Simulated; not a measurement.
## Calculated O-17 NMR of the central transition for NaH₂C₂N₃O

Cell: a computed structure from the Materials Project (it need not be an observed phase), taken as it stands.

Space group P-62c (No. 190); a = 10.3028, c = 6.5984 Å, γ = 120.00°.

```csv
site,Wyckoff,site symmetry,x,y,z
Na,6g,.2.,0.0000,0.5933,0.5000
H7,6h,m..,0.1701,0.8131,0.7500
H8,6h,m..,0.3050,0.7817,0.7500
C19,6h,m..,0.0621,0.9144,0.2500
C20,6h,m..,0.2635,0.8771,0.2500
N31,6h,m..,0.0895,0.9353,0.7500
N32,6h,m..,0.1190,0.8198,0.2500
N33,6h,m..,0.0814,0.4749,0.2500
O,6h,m..,0.1956,0.7303,0.7500
```

One atom of each set is listed.

Level of theory: DFT, PBE, plane waves and PAW, scalar-relativistic, 420 eV cutoff, Γ-centred 3×3×3 k-points, Fermi–Dirac smearing 0.02 eV.

O-17 has I = 5/2 and Q = -25.58 mb (Pyykkö 2018); at 23.5 T its Larmor frequency is ν₀ = 135.7 MHz. Only the quadrupole interaction is simulated: positions count from each site's isotropic chemical shift, and J coupling is left out, as are shift anisotropy and dipolar coupling, which fast spinning averages.

Problem. What does the O-17 spectrum (fast magic-angle spinning) show for each site?

Solution. 

| site | first shell | C_Q (MHz) | η | P_Q (MHz) | δ_QIS (ppm) | breadth (kHz) |
| --- | --- | --- | --- | --- | --- | --- |
| O | 2 H at 0.98–1.01 Å, angle 105°; also 2 Na at 2.44 Å | 8.55 | 0.87 | 9.56 | -29.8 | 9.07 |

δ_QIS = −(ν_Q²/30ν₀²)[I(I+1) − 3/4](1 + η²/3) × 10⁶ ppm with ν_Q = 3|C_Q|/[2I(2I−1)]; it falls as 1/B₀² in ppm, and the breadth as 1/B₀ in kHz.

The largest force is 0.7 eV/Å, so the atoms aren't at the calculated equilibrium and relaxing them would move these values.

The run took 67 s of wall time (67 s of CPU time) and 1.3 GiB at its peak, on 1 thread of Intel Xeon Platinum 8375C CPU @ 2.90GHz (Ice Lake) (x86_64; 32 cores open to the job, memory cap 2.5 GiB, no GPU), a shared host with a load of 0.3 a core.
